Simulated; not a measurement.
Al2O3 (R3m), stationary points along a deformation path

These are results of DFT r2SCAN, scalar-relativistic, plane waves, PAW, not measurements. Cutoff 500 eV, Γ-centred 12×12×12 k-points, Fermi–Dirac smearing of 0.1 eV. No spin polarisation. Energies are free energies at this smearing, counted from the undisturbed cell; pressure is positive in compression.

The undisturbed cell (as given, not relaxed at this level; it stands at 0.7 GPa; this form isn't the usual structure):

```
Al O
1.0
     1.50084    0.86651    5.76671
    -1.50084    0.86651    5.76671
     0.00000   -1.73302    5.76671
Al O
2 3
Cartesian
  0.0000 0.0000 13.9623
  0.0000 0.0000 5.3066
  0.0000 0.0000 16.8128
  0.0000 0.0000 7.2293
  0.0000 0.0000 3.3475
```

At fixed volume and fractional coordinates, lengths along (0.000, 0.000, 1.000) are scaled against those across it; ρ is that ratio over its starting value. V = 9.000 Å³/atom. Δσ is the stress along the axis less the mean stress across it (compression positive).

| ρ | ΔE (meV/atom) | Δσ (GPa) | space group |
| --- | --- | --- | --- |
| 0.800 | 327.4 | 77.43 | R3m |
| 0.850 | 175.9 | 56.29 | R3m |
| 0.920 | 48.2 | 29.88 | R3m |
| 0.960 | 12.2 | 15.25 | R3m |
| 1.000 | 0.0 | 0.53 | R3m |
| 1.050 | 16.0 | -18.24 | R3m |
| 1.100 | 64.3 | -37.47 | R3m |
| 1.200 | 249.9 | -77.29 | R3m |
| 1.300 | 542.2 | -118.55 | R3m |

How does the stress give the slope of the energy, and where is the energy stationary?

Along the path d ln(length) is 2/3 d ln ρ on the axis and −1/3 d ln ρ across it, so dE/d ln ρ = −(2/3) V Δσ: the energy falls with ρ where Δσ is positive. Δσ vanishes or changes sign between ρ = 1.000 and 1.050, a minimum (near 1.00 by linear interpolation). Pairs of stationary points between two samples would go unseen, and could change a minimum read from distant neighbours into a maximum.

Integrate that slope from ρ = 1 to 1.200 by the trapezoid rule.

With V/N in Å³ and 1 eV/Å³ = 160.2 GPa the slopes at ρ = 1.000, 1.050, 1.100, 1.200 are -20, 683, 1403, 2894 meV/atom per unit of ln ρ. The steps add 16.2 + 48.5 + 187.0 = 251.7 meV/atom, against 249.9 from the energies; the trapezoid rule misses the curvature of the slope within each step.

Forces appear on the atoms along this scan, and letting them relax would lower the energy and soften the response.

Cost: 9 runs of about 5.4 core-minutes in all, on AMD EPYC 7R43 (Zen 3) (shared hosts).